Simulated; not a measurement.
Relax this structure to zero stress and force, keeping its symmetry:

```cif
data_structure
_symmetry_space_group_name_H-M 'P4/mmm'
_symmetry_Int_Tables_number 123
_cell_length_a 2.7259
_cell_length_b 2.7259
_cell_length_c 3.6430
_cell_angle_alpha 90.000
_cell_angle_beta 90.000
_cell_angle_gamma 90.000
_cell_volume 27.07
loop_
_atom_site_label
_atom_site_type_symbol
_atom_site_symmetry_multiplicity
_atom_site_Wyckoff_symbol
_atom_site_fract_x
_atom_site_fract_y
_atom_site_fract_z
_atom_site_occupancy
Mn1 Mn 1 d 0.50000 0.50000 0.50000 1
Ir1 Ir 1 a 0.00000 0.00000 0.00000 1
```

All numbers below come from DFT r2SCAN, scalar-relativistic, plane waves, PAW.

Plane waves to 500 eV, a k mesh through Γ of 16×16×12 on the computed 2-atom cell and Gaussian smearing (0.10 eV); collinear spin from starting moments 3.72 0 μB.

Question: What does it relax to?

Answer: The volume goes up by 0.36 Å³/atom to 13.90 Å³/atom, and the energy falls by 121.1 meV/atom. The cell ends with a moment of 4.01 μB (only this magnetic start was tried). Final structure:
```cif
data_structure
_symmetry_space_group_name_H-M 'Pm-3m'
_symmetry_Int_Tables_number 221
_cell_length_a 3.0291
_cell_length_b 3.0291
_cell_length_c 3.0291
_cell_angle_alpha 90.000
_cell_angle_beta 90.000
_cell_angle_gamma 90.000
_cell_volume 27.79
loop_
_atom_site_label
_atom_site_type_symbol
_atom_site_symmetry_multiplicity
_atom_site_Wyckoff_symbol
_atom_site_fract_x
_atom_site_fract_y
_atom_site_fract_z
_atom_site_occupancy
Mn1 Mn 1 b 0.50000 0.50000 0.50000 1
Ir1 Ir 1 a 0.00000 0.00000 0.00000 1
```

Course of the relaxation (steps run on the plane waves of an earlier cell, and the basis is chosen afresh near the end, so energy and pressure can step there; trial steps that raised the energy were taken back; energies are free energies):

```csv
step,E − E_final (meV/atom),P (GPa),V (Å³/atom)
1,121.1,5.07,13.53
2,78.5,-1.16,13.98
3,47.9,0.17,13.94
4,8.9,-0.53,13.94
5,3.2,1.74,13.80
6,1.4,-0.15,13.90
7,1.4,-0.05,13.90
8,1.4,0.00,13.90
9,0.0,0.00,13.90
10,0.0,-0.01,13.90
11,0.0,-0.01,13.90
```

The state reached may not be the lowest one. Spin-orbit coupling is left out, which matters for the bands of heavy elements. Only parallel moments were tried here.